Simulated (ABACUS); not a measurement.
The system is HgSe.

```
CELL_PARAMETERS angstrom
0.00000 3.03900 3.03900
3.03900 0.00000 3.03900
3.03900 3.03900 0.00000
ATOMIC_POSITIONS crystal
Hg 0.00000 0.00000 0.00000
Se 0.75000 0.75000 0.75000
```

```yaml
Program: ABACUS 3.10.1
Task: single point
Functional: PBE
Potentials_or_basis: PseudoDojo NC SR 0.4.1 PBE standard
Cutoff: 1361 eV
Density_cutoff: 5442 eV
Basis: DZP LCAO (the cutoffs set its grid)
k_mesh: 8 × 8 × 8
Occupations: fermi-dirac, width 0.05 eV
Spin: no spin polarisation
```

On this cell: pressure 5.4 GPa; largest force zero by symmetry; band gap on the k mesh none (metal or under the smearing width).

The same run follows on a disturbed copy (atoms moved at random, drawn with an rms of 0.05 Å):

```
CELL_PARAMETERS angstrom
0.00000 3.03900 3.03900
3.03900 0.00000 3.03900
3.03900 3.03900 0.00000
ATOMIC_POSITIONS crystal
Hg 0.00528 0.99175 0.01093
Se 0.75446 0.73484 0.76053
```

What changes?

The energy (extrapolated to zero smearing) moves by +1.2 meV/atom; pressure 5.4 GPa; largest force 0.143 eV/Å; band gap on the k mesh none (metal or under the smearing width).

Forces on the atoms (eV/Å):
```
Hg  -0.098 -0.006 -0.104
Se   0.098  0.006  0.104
```

Stress tensor (GPa, compression positive):
```
 5.38 -0.53 -0.05
-0.53  5.39 -0.50
-0.05 -0.50  5.38
```

Caveats: the atomic orbitals were generated for these runs and aren't a published set; the basis of atomic orbitals isn't converged, which shifts pressures, moduli and gaps.

Cost: of two timed runs behind this (PBE single point; inputs of 2 atoms), the shorter took 5 s of wall time and the longer 9.3 s, on 4 MPI ranks of AMD EPYC 7B13 (Zen 3). Launch command: `OMP_NUM_THREADS=1 mpirun -np 4 abacus > log`. The hosts were shared, so the times are rough.
